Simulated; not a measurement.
# Si3Ru5: properties at the relaxed cell

One table from this session's results is given with a row withheld; the runs are named, their logs left out.

Program: an electronic-structure code. Level of theory: DFT PBE, scalar-relativistic, plane waves, PAW. These are calculated values, not measurements.

### The system as given

The structure is orthorhombic, space group Pbam (No. 55). Conventional cell: a = 5.282 Å, b = 9.861 Å, c = 4.039 Å, α = 90.00°, β = 90.00°, γ = 90.00°. Si (site symmetry 2/m) has 8 Ru at 2.38 to 2.64 Å as nearest neighbours. Si (site symmetry m) is surrounded by 7 Ru at 2.46 to 2.67 Å. Ru (site symmetry 2/m) has 6 Si at 2.53 to 2.64 Å and 8 Ru at 2.82 to 2.89 Å as nearest neighbours. Around Ru (site symmetry m) lie 5 Si at 2.38 to 2.85 Å and 8 Ru at 2.68 to 2.89 Å. Ru (site symmetry m) has 6 Si at 2.45 to 2.86 Å and 7 Ru at 2.75 to 2.89 Å as nearest neighbours.

Structure file:

```
CELL_PARAMETERS angstrom
5.28193 0.00000 0.00000
0.00000 9.86138 0.00000
0.00000 0.00000 4.03871
ATOMIC_POSITIONS crystal
Si 0.00000 0.00000 0.00000
Si 0.50000 0.50000 0.00000
Si 0.37227 0.86173 0.50000
Si 0.62773 0.13827 0.50000
Si 0.87227 0.63827 0.50000
Si 0.12773 0.36173 0.50000
Ru 0.00000 0.50000 0.00000
Ru 0.50000 0.00000 0.00000
Ru 0.15759 0.77349 0.00000
Ru 0.84241 0.22651 0.00000
Ru 0.65759 0.72651 0.00000
Ru 0.34241 0.27349 0.00000
Ru 0.33391 0.60884 0.50000
Ru 0.66609 0.39116 0.50000
Ru 0.83391 0.89116 0.50000
Ru 0.16609 0.10884 0.50000
```

It goes back to an entry of the Materials Project.

This cell was relaxed beforehand with the same method: volume 13.15 Å³/atom, gap on the mesh none (metal).

The first run:

File input.yaml:

```yaml
crystal:
  lattice:
    - [5.2819254171, 0.0, 0.0]
    - [0.0, 9.8613761093, 0.0]
    - [0.0, 0.0, 4.0387060772]
  atoms:
    - { symbol: Si, position: [0.0, 0.0, 0.0] }
    - { symbol: Si, position: [0.5, 0.5, 0.0] }
    - { symbol: Si, position: [0.3722663963, 0.8617322705, 0.5] }
    - { symbol: Si, position: [0.6277336037, 0.1382677295, 0.5] }
    - { symbol: Si, position: [0.8722663963, 0.6382677295, 0.5] }
    - { symbol: Si, position: [0.1277336037, 0.3617322705, 0.5] }
    - { symbol: Ru, position: [0.0, 0.5, 0.0] }
    - { symbol: Ru, position: [0.5, 0.0, 0.0] }
    - { symbol: Ru, position: [0.1575893551, 0.7734864471, 0.0] }
    - { symbol: Ru, position: [0.8424106449, 0.2265135529, 0.0] }
    - { symbol: Ru, position: [0.6575893551, 0.7265135529, 0.0] }
    - { symbol: Ru, position: [0.3424106449, 0.2734864471, 0.0] }
    - { symbol: Ru, position: [0.3339129181, 0.6088433886, 0.5] }
    - { symbol: Ru, position: [0.6660870819, 0.3911566114, 0.5] }
    - { symbol: Ru, position: [0.8339129181, 0.8911566114, 0.5] }
    - { symbol: Ru, position: [0.1660870819, 0.1088433886, 0.5] }
basis:
  ecutwfc: 420
kpoints:
  mp_grid: { grid: [8, 4, 10] }
hamiltonian:
  xc: pbesol
scf:
  occupations: { method: gaussian, width: 0.1 }
output:
  forces: true
  stress: true
  eigenvalues: true
relax:
  adjacent_minimum: "off"
  f_tol: 0.005
  max_steps: 50
  cell: { stress_tol: 0.05 }
```

Run with:

```bash
$ dft run input.yaml --threads 4 --pin off --max-ram 10240MiB --backend cpu --events-out ev --progress --plain --runs-dir out
```

Among the steps run: Relaxing with PBEsol; Relaxing with PBE+D3(BJ); The cell under LDA; Relaxing with r2SCAN.

One table of the session follows, with a row left open; its other results are not shown here.

It belongs to the step «One structure, several functionals». 

```
functional  a (Å)  b (Å)  c (Å)  volume (Å³/atom)
       PBE  5.282  9.861  4.039             13.15
    PBEsol  5.206  9.769  4.012             12.75
PBE+D3(BJ)      ?      ?      ?                 ?
       LDA  5.178  9.713  3.986             12.53
    r2SCAN  5.233  9.784  4.019             12.86
```

Q: Estimate the row for PBE+D3(BJ) from the others.

The run gave: a (Å): 5.208; b (Å): 9.772; c (Å): 4.013; volume (Å³/atom): 12.76. In the column «a (Å)» it lies between PBEsol (5.206) and r2SCAN (5.233).

Wall time of the runs with 16 atoms in the input, where recorded: PBE cell relaxation, 7.2 min; PBEsol cell relaxation, 8.4 min; PBE+D3(BJ) cell relaxation, 8.6 min; LDA cell relaxation, 9.1 min; r2SCAN cell relaxation, 16 min. They ran on 4 threads of Intel Xeon at 2.5 GHz (Skylake/Cascade Lake). Each time covers all that its run computed. The hosts were shared with other jobs. The program was a development build.
